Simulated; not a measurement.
Below is a relaxed structure of AlNi₂. It was relaxed at this level from a Materials Project cell.

Method: DFT PBE, scalar-relativistic, plane waves, PAW. Cutoff 420 eV, Γ-centred mesh, Gaussian smearing, no spin polarisation.

```
CELL_PARAMETERS angstrom
4.02424 0.00000 0.00000
-2.01212 3.48509 0.00000
0.00000 0.00000 4.97147
ATOMIC_POSITIONS crystal
Al 0.33333 0.66667 0.19317
Al 0.66667 0.33333 0.80683
Ni 0.33333 0.66667 0.68906
Ni 0.66667 0.33333 0.31094
Ni 0.00000 0.00000 0.50000
Ni 0.00000 0.00000 0.00000
```

Energies over the elements count from the elements' standard structures at the same level, with no fitted energy shifts.

Question: What space group does it have?

Answer: P-3m1 (No. 164), with Al and Ni ordered on bcc sites. Conventional cell: a = 4.024 Å, c = 4.971 Å. Al is surrounded by 8 Ni at 2.40–2.51 Å, 3 Ni at 2.78 Å and 3 Al at 3.01 Å; Ni on a site of symmetry 3m is surrounded by 5 Al at 2.40–2.51 Å, 3 Ni at 2.51 Å, 3 Ni at 2.79 Å and 3 Ni at 2.99 Å; Ni on a site of symmetry -3m has 8 Ni at 2.49–2.51 Å and 6 Al at 2.78 Å; Ni on a second site of symmetry -3m has 2 Ni at 2.49 Å, 6 Al at 2.51 Å and 6 Ni at 2.79 Å.

Question: How far does it lie from the elements in energy?

Answer: −0.49 eV/atom. It lies below the elements, which doesn't yet make it stable against other compounds or structures.

Question: Is it a metal?

Answer: Yes, bands cross the Fermi level on the 12×12×8 mesh.

The last run used a 12×12×8 mesh (in the run's order of axes) for its 6-atom cell and Gaussian smearing of 0.10 eV. Trial moments died out on the coarse mesh, so the last step has no spin; another magnetic start might hold. A later test with randomly moved atoms led to a structure 15 meV/atom lower, so this end is a saddle point or a shallow minimum.

Wall times with 6 atoms in the input, where recorded: PBE single point, 9.9 s; PBE cell relaxation (2 runs), 32 to 57 s each. They ran on one thread of Intel Xeon 6975P-C (Granite Rapids). Launch command: `dft run input.yaml --threads 1 --pin off --max-ram 2560MiB --backend cpu --events-out ev --progress --plain --runs-dir out`. This isn't a like-for-like benchmark. The hosts were shared, so the times are rough. The program was a development build.
